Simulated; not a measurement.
The system is MnIr.

```
Ir Mn
1.0
     2.72590    0.00000    0.00000
     0.00000    2.72590    0.00000
     0.00000    0.00000    3.64300
Ir Mn
1 1
Direct
  0.00000 0.00000 0.00000
  0.50000 0.50000 0.50000
```

Base run:

* Program: an electronic-structure code
* Functional: PBEsol
* Potentials or basis: all-electron LAPW, scalar-relativistic
* Cutoff: 280 eV (chosen from the basis error)
* Basis error allowed: 0.001 eV/atom
* k mesh: 10 × 10 × 7
* Occupations: fermi-dirac, width 0.05 eV
* Spin: collinear spin, ferromagnetic start
* Starting moments: [0.6, 4.0] μB

Its results: pressure -20.2 GPa; net moment 1.56 μB per cell; site moments Ir -0.15; Mn +1.71 μB.

**Question.** The run is repeated on the same cell with these changes: functional from PBEsol to PBE. What comes out?

**Answer.** Pressure -10.3 GPa; net moment 1.59 μB per cell; site moments Ir -0.16; Mn +1.75 μB.

PBE binds less tightly than PBEsol, so the same cell stands under more pressure.

Caveats: the starting moments weren't kept.

Wall times with 2 atoms in the input: PBE band structure, 30 s; PBEsol band structure, 32 s. They ran on 2 threads of Intel Xeon 6975P-C (Granite Rapids). The times give a sense of scale, and aren't a controlled comparison. The hosts were shared, so the times are rough. The program was a development build.
